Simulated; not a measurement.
**Ac: the effect of strain**

Crystal: Ac.

```xyz
1
Lattice="0.0000 2.6555 2.6289 2.6555 0.0000 2.6289 2.6555 2.6555 0.0000" Properties=species:S:1:pos:R:3 pbc="T T T"
Ac    0.0000    0.0000    0.0000
```

This isn't the form of Ac at room conditions, which is fcc.

Alike in all runs:

```yaml
Program: an electronic-structure code
Task: single point
Functional: PBEsol
Potentials_or_basis: built-in PAW earlier set
Cutoff: "590 eV (not typed: the program's choice for these potentials)"
k_mesh: 7 × 7 × 7
Occupations: fermi-dirac, width 0.05 eV
Spin: no spin polarisation
Kind_of_strain: uniaxial
```

**Question.** One run gave: pressure 1.9 GPa. Which strain did it use?
A. -0.01
B. 0.02
C. 0
D. 0.04
E. 0.01

**Answer.** D.

```csv
strain,pressure (GPa)
-0.01,3.7
0,3.3
0.01,2.9
0.02,2.5
0.04,1.9
```

Caveats: the PAW data sets come from PBE, with cores solved anew for the run's functional, which leaves a small shift of forces and pressure.

Cost: 5 timed runs behind this (PBEsol single point) took 0.95 to 2 s of wall time each (median 1.6 s), on 2 threads of Arm Neoverse V1. The hosts were shared, so the times are rough. The program was a development build.
